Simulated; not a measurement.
## K3AsSe4: do the settings matter for the field gradients?

Cell: a Materials Project structure (computed, not necessarily an observed phase).

Space group Pnma (No. 62); a = 9.4898, b = 10.9881, c = 9.9091 Å.

```
site  Wyckoff  site symmetry       x       y       z
  K1       4c            .m.  0.6402  0.2500  0.4191
  K5       8d              1  0.5682  0.9548  0.1948
  As       4c            .m.  0.7224  0.2500  0.9762
Se17       8d              1  0.8498  0.4246  0.0288
Se25       4c            .m.  0.6758  0.2500  0.7463
Se29       4c            .m.  0.5085  0.2500  0.0943
```

One atom of each set is listed.

Reference run. The numbers come from a DFT calculation (PBE, plane waves and PAW, scalar-relativistic, 420 eV cutoff, Γ-centred 3×3×3 k-points, Fermi–Dirac smearing 0.02 eV).

Problem. The input is changed as follows: `hamiltonian.xc`: pbe → pbesol; `kpoints.mp_grid.shift`: not typed → [0.5, 0.5, 0.5]. What happens to V_zz (10²¹ V/m²) and η?

Solution. 

| site | V_zz reference | η reference | V_zz changed | η changed |
| --- | --- | --- | --- | --- |
| K1 | -0.87 | 0.30 | -0.81 | 0.23 |
| K5 | 1.33 | 0.81 | 1.27 | 0.79 |
| As | -2.45 | 0.77 | -2.40 | 0.76 |
| Se17 | 51.5 | 0.04 | 50.8 | 0.04 |
| Se25 | 49.2 | 0.00 | 48.5 | 0.00 |
| Se29 | 47.4 | 0.01 | 46.8 | 0.01 |

The largest change of V_zz is on Se17, from 51.5 to 50.8. In per cent, |V_zz| changes by -7 to -5 on K, -2 on As, -1 on Se (all sites that start above 0.5). SCF iterations: 7 and 8.

On the reference run: The largest force is 0.4 eV/Å, so the atoms aren't at the calculated equilibrium and relaxing them would move these values.

Cost: of two timed runs behind this (inputs of 32 atoms), the shorter took 4.3 min of wall time and the longer 4.4 min, on one thread of Arm Neoverse V2. Launch command: `dft run input.yaml --threads 1 --pin off --max-ram 3072MiB --backend cpu --events-out ev --progress --plain --runs-dir out`. The hosts were shared with other jobs. The program was a development build.
